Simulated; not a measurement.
Why doesn't this MnO calculation finish?

The cell (2 atoms) is MnO as an experimental structure (space group Fm-3m). The computed pressure is over 10 GPa in size, so the cell is far from the computed equilibrium volume. Source: COD entry 1514231, which need not be the ambient phase.

Level of theory: DFT, PBE, PAW, plane waves, scalar-relativistic.

```yaml
crystal:
  lattice:
    - [0.0, 2.22, 2.22]
    - [2.22, 0.0, 2.22]
    - [2.22, 2.22, 0.0]
  atoms:
    - { symbol: Mn, position: [0.0, 0.0, 0.0] }
    - { symbol: O, position: [0.5, 0.5, 0.5] }
hamiltonian:
  xc: pbe
  pseudopotentials: { kind: paw }
basis:
  ecutwfc: 420
kpoints:
  mp_grid: { grid: [7, 7, 7] }
scf:
  occupations: { method: gaussian, width: 0.1 }
  lower_state_search: "off"
  algorithm: density_mixing
  max_iter: 60
  mixing: { algorithm: anderson, ndim: 1, beta: 0.05, preconditioner: none }
output:
  forces: true
  stress: true
```

The starting density is a sum of atomic densities corrected by a trained network, so it is already close to self-consistency.

A semilocal functional without U tends to delocalise d and f electrons, and can give a metal where the real compound is an insulator. Spin is off, though the compound may be magnetic.

Command:
```sh
dft run input.yaml --threads 2 --pin off --max-ram 5120MiB --backend cpu --events-out ev --progress --plain --runs-dir out
```

It took 1.4 s on 2 threads of Intel(R) Xeon(R) CPU @ 2.60GHz (Ice Lake), on a shared host, peak memory 0.29 GiB.

```tsv
iteration	Harris–Foulkes energy + 4465 (eV)	density residual (eV)
1	0.9648	1.13e-03
2	0.9648	9.61e-04
3	0.9647	8.43e-04
4	0.9647	7.51e-04
5	0.9647	6.75e-04
6	0.9647	6.09e-04
12	0.9646	3.37e-04
17	0.9645	2.07e-04
22	0.9645	1.27e-04
28	0.9645	7.10e-05
33	0.9645	4.35e-05
39	0.9644	2.43e-05
44	0.9644	1.50e-05
49	0.9644	9.24e-06
55	0.9644	5.18e-06
56	0.9644	4.70e-06
57	0.9644	4.27e-06
58	0.9644	3.87e-06
59	0.9644	3.52e-06
60	0.9644	3.19e-06
```

The run ends with: did not converge after 60 iterations: onsite_residual = 4.81e-6 (threshold 1.00e-7), under the density mixer `anderson` [...]

Problem. What is going wrong, and which changes make it converge?

Solution. The residual is still falling at the end, but too slowly: by 2.5 decades in 60 iterations (from 1.1e-03 to 3.2e-06 eV); the run has run out of iterations. The test that isn't met at the end is that of the on-site occupations (PAW one-centre and Hubbard) (residual 4.81e-6 eV). The setting at fault is “linear mixing, β 0.05, no preconditioner”: with the default settings (MSR1 mixing, preconditioner none) the same cell converges in 6 iterations, with no gap on the k-mesh. With simple mixing and a small β each step removes only a small part of the error. Changes that cure it: iteration limit raised to 200 (101 iterations). No help: Kerker preconditioner added (still too slow, last residual 7e-06 eV).
